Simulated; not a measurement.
## ScAl: phonon entropy and phonon heat capacity against temperature

Results calculated with an electronic-structure code, not measured. Harmonic vibrational free energy, entropy and heat capacity at constant volume, per atom, from the force constants of a q mesh, imaginary modes left out; plane waves with PAW datasets, Gamma-centred k mesh.

Structure of every row (space group Pm-3m, No. 221):
```
cell vectors (Å)
   3.3827     0.0000     0.0000
   0.0000     3.3827     0.0000
   0.0000     0.0000     3.3827
atoms (fractions of the cell vectors)
Sc  0.50000  0.50000  0.50000
Al  0.00000  0.00000  0.00000
```

Settings of every row: functional PBE; dispersion none; spin none; wave cutoff 420 eV; k mesh 12x12x12; occupations fermi dirac; smearing width 0.15 eV; pressure 0 GPa; phonon method linear response; q mesh 4x4x4.

Limits: metal sensitive to the k mesh; the cell comes from a prototype or a list of computed structures and needn't be the stable phase.

| row | temperature (K) | phonon entropy (kB/atom) | phonon heat capacity (kB/atom) | phonon free energy (meV/atom) |
| --- | --- | --- | --- | --- |
| 1 | 200 | 2.368 | 2.46 | 21.3 |
| 2 | 300 | 3.428 | 2.737 | -3.9 |
| 3 | 400 | 4.233 | 2.847 | -37.1 |
| 4 | 500 | ? | ? | ? |
| 5 | 600 | 5.406 | 2.93 | -120.8 |
| 6 | 700 | 5.859 | 2.949 | -169.4 |
| 7 | 800 | 6.254 | 2.96 | -221.6 |
| 8 | 900 | 6.603 | 2.969 | -277 |
| 9 | 1000 | 6.916 | 2.974 | -335.3 |

Question: what phonon entropy and phonon heat capacity should row 4 give?

Worked fit of phonon entropy. Entropy rises as the heat capacity times the change of ln T, so take t = ln(T / 300 K). The shown rows have t = -0.4055, 0, 0.2877, 0.6931, 0.8473, 0.9808, 1.0986, 1.204. Least squares give phonon entropy = 3.4419 + 2.72458 × t + 0.1402 × t² kB/atom; a straight line predicts inner rows, each left out in turn, worse (root mean square 0.034 against 0.011 kB/atom). The rows lie off it by 0.008, -0.014, -0.004, 0.008, 0.008, 0.005, -0.001, -0.010 (root mean square 0.0081 kB/atom), a smooth pattern that one more power would take up: the form is only approximate. The slope at t = 0, 2.72 kB/atom, estimates the heat capacity at 300 K. The withheld row has t = 0.5108, so the fit gives 3.4419 + 2.72458 × (0.5108) + 0.1402 × (0.5108)² = 4.870 kB/atom.

The calculation gave 4.874 kB/atom. The fit lies 0.004 kB/atom (0.088 % of the column's range) below it; its largest miss of a shown row is 0.014 kB/atom.

Worked fit of phonon heat capacity. At high temperature a harmonic heat capacity falls short of its limit by a term in 1/T², so take t = (100 K / T)². The shown rows have t = 0.25, 0.11111, 0.0625, 0.02778, 0.02041, 0.01562, 0.01235, 0.01. Least squares give phonon heat capacity = 2.9995 − 2.5285 × t + 1.483 × t² kB/atom; a straight line predicts inner rows, each left out in turn, worse (root mean square 0.0088 against 0.00053 kB/atom). The rows lie off it by 0.000, 0.000, 0.000, 0.000, 0.000, 0.000, 0.001, 0.000. The constant, 2.9995 kB/atom, is to be held against the harmonic limit of 3 k_B an atom. The withheld row has t = 0.04, so the fit gives 2.9995 − 2.5285 × (0.04) + 1.483 × (0.04)² = 2.901 kB/atom.

The calculation gave 2.901 kB/atom. The fit meets it to the printed digit.

The other values of row 4: phonon free energy -76.4 meV/atom.

The PBE phonon run behind this needed 4.9 min of wall time on 2 threads of AMD EPYC 7R43 (Zen 3), with a peak memory of 1.4 GiB. Command: `dft run input.yaml --threads 2 --pin off --max-ram 7168MiB --backend cpu --events-out ev --progress --plain --runs-dir out`. The host was shared with other jobs. The program was a development build.
